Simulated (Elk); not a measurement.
## Which element?

Cell vectors (Å):

```
0.0000 3.0300 3.0300
3.0300 0.0000 3.0300
3.0300 3.0300 0.0000
```

```json
{"atom": "X", "a": "0.0000", "b": "0.0000", "c": "0.0000"}
{"atom": "Se", "a": "0.5000", "b": "0.5000", "c": "0.5000"}
```

Computed with PBEsol, all-electron APW+lo in Elk 11.2.3 with local patches, scalar-relativistic. k mesh 12×12×12, line width of 0.136 eV, RKmax 7.5.

Independent-particle optical response of a crystal from Kohn-Sham bands on the k mesh, Lorentzian lines, Drude term, no local fields or excitons; Cartesian axes as in the cell vectors.

```
Line width             : 0.1361 eV
Further gaussian width : 0.3 eV
```

```
photon energy (eV)  dielectric imag xx
               1.2                5.23
               2.4                3.57
               3.6                3.07
               4.8                8.39
                 6                7.64
               7.2                7.39
               8.4                3.49
               9.6                1.52
              10.8                1.04
                12                 1.6
              13.2                1.21
              14.4                0.86
              15.6                1.11
              16.8                0.99
                18                1.43
              19.2                1.69
              20.4                2.55
              21.6                0.92
              22.8                0.52
                24                0.42
              25.2                0.36
              26.4                 0.3
              27.6                0.15
              28.8                0.18
                30                0.13
```

Task: All X atoms are one element. Which one was computed?

Result: La; the crystal is LaSe (Fm-3m).

Limits of these numbers: this read-out of Elk was held against a second program or published values on a few crystals only; spectra summed at the mesh points alone.

Timing: a run of the Elk calculation behind this (2 atoms in its input) took 35 s (wall time) on one thread of Intel Xeon Platinum 8259CL (Skylake/Cascade Lake). The command was `OMP_NUM_THREADS=1 elk`. The host was shared with other jobs, which can slow a run.
